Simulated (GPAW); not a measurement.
CuO (Tenorite):

```
Cu O
1.0
     2.34185   -1.71130    0.00000
     2.34185    1.71130    0.00000
    -0.85003    0.00000    5.05787
Cu O
2 2
Cartesian
  0.7459 -0.8557 2.5289
  1.1709 0.8557 0.0000
  1.7043 0.2793 3.7934
  2.1293 -0.2793 1.2645
```

Base run:

```yaml
Program: GPAW 26.7.0
Functional: PBE
Potentials_or_basis: GPAW PAW data sets (gpaw-data 1.2.1)
Cutoff: 650 eV
Basis: pw
k_mesh: 8 × 8 × 4
Occupations: fermi-dirac, width 0.01 eV
Spin: no spin polarisation
Hubbard_terms: Cu d U = 8 eV
```

Its results: band gap on the k mesh none (metal or under the smearing width); pressure 3.9 GPa; largest force 0.021 eV/Å.

Q: The run is repeated on the same cell with these changes: hubbard terms from Cu d U = 8 eV to Cu d U = 1 eV. What comes out?

A: Band gap on the k mesh none (metal or under the smearing width); pressure 5.6 GPa; largest force 0.165 eV/Å.

Caveats: with this Cu data set, volumes or pressures lay over 1.5 % or 2 GPa off other programs in two to four cells of ten; the cutoff is short for stress and forces, so pressures can be off by a GPa or more; the run has no spin polarisation; U without spin polarisation on a metal has little footing.

Two timed runs behind this (PBE+U single point; inputs of 4 atoms) took 2.7 min of wall time each, on one thread of Arm Neoverse V1. The hosts were shared, so the times are rough.
